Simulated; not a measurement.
# IrW: the cost of one run

Computed with an electronic-structure code (DFT PBE, scalar-relativistic, plane waves, PAW, unless a step's input says otherwise).

1 further run of the same task is left out (it didn't finish).

### Step 1. The system as given

The structure is orthorhombic, space group Pmma (No. 51). The conventional cell has a = 4.452 Å, b = 2.760 Å, c = 4.811 Å, α = 90.00°, β = 90.00°, γ = 90.00°. Ir (site symmetry mm2) has 8 W at 2.74 to 2.77 Å and 4 Ir at 2.75 to 2.76 Å as nearest neighbours. W (site symmetry mm2) is surrounded by 8 Ir at 2.74 to 2.77 Å and 4 W at 2.75 to 2.76 Å.

Structure file:

```cif
data_structure
_symmetry_space_group_name_H-M 'P 1'
_symmetry_Int_Tables_number 1
_cell_length_a 4.4520
_cell_length_b 2.7600
_cell_length_c 4.8110
_cell_angle_alpha 90.000
_cell_angle_beta 90.000
_cell_angle_gamma 90.000
_cell_volume 59.12
loop_
_atom_site_label
_atom_site_type_symbol
_atom_site_fract_x
_atom_site_fract_y
_atom_site_fract_z
_atom_site_occupancy
Ir1 Ir 0.25000 0.50000 0.66700 1
Ir2 Ir 0.75000 0.50000 0.33300 1
W1 W 0.25000 0.00000 0.16700 1
W2 W 0.75000 0.00000 0.83300 1
```

The structure comes from the Crystallography Open Database.

(A quick probe on a coarse mesh, which set the mesh and smearing, is not shown.)

### Step 3. Coarse relaxation

input.yaml reads:

```yaml
crystal:
  lattice:
    - [4.4520010362, 0.0, 0.0]
    - [0.0, 2.7600006425, 0.0]
    - [0.0, 0.0, 4.8110011198]
  atoms:
    - { symbol: Ir, position: [0.25, 0.5, 0.667] }
    - { symbol: Ir, position: [0.75, 0.5, 0.333] }
    - { symbol: W, position: [0.25, 0.0, 0.167] }
    - { symbol: W, position: [0.75, 0.0, 0.833] }
basis:
  ecutwfc: 420
kpoints:
  mp_grid: { grid: [4, 8, 4] }
hamiltonian:
  xc: pbe
scf:
  occupations: { method: gaussian, width: 0.1 }
output:
  forces: true
  stress: true
  eigenvalues: true
relax:
  adjacent_minimum: "off"
  f_tol: 0.05
  max_steps: 80
  cell: { stress_tol: 0.5 }
```

On the command line:

```bash
dft run input.yaml --threads 4 --pin off --max-ram 10240MiB --backend cpu --events-out ev --progress --plain --runs-dir out
```

**Question.** How long does this run take on 4 threads of Arm Neoverse V2, shared host, and how much memory does it need?

About 5.9 s, with a peak of 0.43 GiB.
